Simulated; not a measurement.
An input and the part of its output that reports the observables at the nuclei.

The start is a COD entry.

```yaml
crystal:
  lattice:
    - [7.558, -4.412, 0.0]
    - [7.558, 4.412, 0.0]
    - [-3.7715761388, 0.0, 7.2574964298]
  atoms:
    - { symbol: Ba, position: [0.13655, 0.38225, 0.5246] }
    - { symbol: Ba, position: [0.38225, 0.13655, 0.0246] }
    - { symbol: Li, position: [0.4973, 0.7031, 0.5674] }
    - { symbol: Li, position: [0.7031, 0.4973, 0.0674] }
    - { symbol: B, position: [0.7569, 0.8413, 0.4535] }
    - { symbol: B, position: [0.8413, 0.7569, 0.9535] }
    - { symbol: B, position: [0.0172, 0.019, 0.5488] }
    - { symbol: B, position: [0.019, 0.0172, 0.0488] }
    - { symbol: B, position: [0.611, 0.2482, 0.4789] }
    - { symbol: B, position: [0.2482, 0.611, 0.9789] }
    - { symbol: S, position: [0.8384, 0.2472, 0.5616] }
    - { symbol: S, position: [0.2472, 0.8384, 0.0616] }
    - { symbol: S, position: [0.4181, 0.4397, 0.4174] }
    - { symbol: S, position: [0.4397, 0.4181, 0.9174] }
    - { symbol: S, position: [0.9875, 0.8125, 0.4948] }
    - { symbol: S, position: [0.8125, 0.9875, 0.9948] }
    - { symbol: S, position: [0.7215, 0.6467, 0.4167] }
    - { symbol: S, position: [0.6467, 0.7215, 0.9167] }
    - { symbol: S, position: [0.2386, 0.0064, 0.5922] }
    - { symbol: S, position: [0.0064, 0.2386, 0.0922] }
    - { symbol: S, position: [0.5596, 0.0562, 0.4406] }
    - { symbol: S, position: [0.0562, 0.5596, 0.9406] }
kpoints:
  mp_grid: { grid: [4, 4, 4] }
scf:
  occupations: { method: fermi_dirac, width: 0.02 }
hamiltonian:
  xc: pbe
  pseudopotentials: { kind: paw }
output:
  forces: true
  stress: true
  populations: true
  efg:
    quadrupole_moments_barn: { Ba: 0.236, Li: -0.0401, B: 0.04059, S: -0.0694 }
    contact_densities: true
relax:
  f_tol: 0.02
  max_steps: 60
```

```sh
dft run input.yaml --threads 1 --pin off --max-ram 3072MiB --backend cpu --events-out ev --progress --plain --runs-dir out
```

The run relaxes the ions first, and the block belongs to the relaxed positions.

Of the output, the block on the nuclei alone is shown; the set-up, the SCF iterations, energies, forces and stress are cut. One atom of each set with nearly equal values is shown.

```
--- PAW observables at the nuclei: V_zz in 10²¹ V/m², potentials from the cell's mean, atoms counted from 1 ---
  atom   1  Ba V_zz =    -4.284457   η = 0.8097   by run symmetry: allowed   C_q = -24.4491 MHz
            electrostatic potential = -9617.930469 V   contact ρ = 2065459.799460 e/Å³
  atom   3  Li V_zz =    +0.046678   η = 0.9379   by run symmetry: allowed   C_q = -0.0453 MHz
            electrostatic potential = -166.922934 V   contact ρ = 94.426873 e/Å³
  atom   5  B  V_zz =    +2.385251   η = 0.3824   by run symmetry: allowed   C_q = +2.3410 MHz
            electrostatic potential = -320.066002 V   contact ρ = 486.947506 e/Å³
  atom   7  B  V_zz =    +2.265959   η = 0.2771   by run symmetry: allowed   C_q = +2.2240 MHz
            electrostatic potential = -320.013976 V   contact ρ = 486.883599 e/Å³
  atom   9  B  V_zz =    +2.241434   η = 0.3641   by run symmetry: allowed   C_q = +2.1999 MHz
            electrostatic potential = -320.127653 V   contact ρ = 486.895303 e/Å³
  atom  11  S  V_zz =    +9.857916   η = 0.3660   by run symmetry: allowed   C_q = -16.5424 MHz
            electrostatic potential = -1630.141431 V   contact ρ = 19766.363974 e/Å³
  atom  13  S  V_zz =    -8.641769   η = 0.8603   by run symmetry: allowed   C_q = +14.5016 MHz
            electrostatic potential = -1631.111534 V   contact ρ = 19765.896817 e/Å³
  atom  15  S  V_zz =    +9.716064   η = 0.3073   by run symmetry: allowed   C_q = -16.3044 MHz
            electrostatic potential = -1630.099311 V   contact ρ = 19766.042270 e/Å³
  atom  17  S  V_zz =    -9.241388   η = 0.8818   by run symmetry: allowed   C_q = +15.5078 MHz
            electrostatic potential = -1631.224091 V   contact ρ = 19765.316770 e/Å³
  atom  19  S  V_zz =    +8.949425   η = 0.8396   by run symmetry: allowed   C_q = -15.0179 MHz
            electrostatic potential = -1631.084422 V   contact ρ = 19765.096940 e/Å³
  atom  21  S  V_zz =    +9.111880   η = 0.3044   by run symmetry: allowed   C_q = -15.2905 MHz
            electrostatic potential = -1629.972851 V   contact ρ = 19766.233184 e/Å³
```

The relaxation (6 steps) took 8.1 min of wall time (8.1 min of CPU time) and 1.2 GiB at its peak, on 1 thread of Arm Neoverse V1 (aarch64; 8 cores open to the job, memory cap 3.0 GiB, no GPU), a shared host with a load of 0.5 a core.

Without spin–orbit coupling (the program notes it for Ba) the gradients can shift by some per cent, and by up to a factor of two, as the program warns.
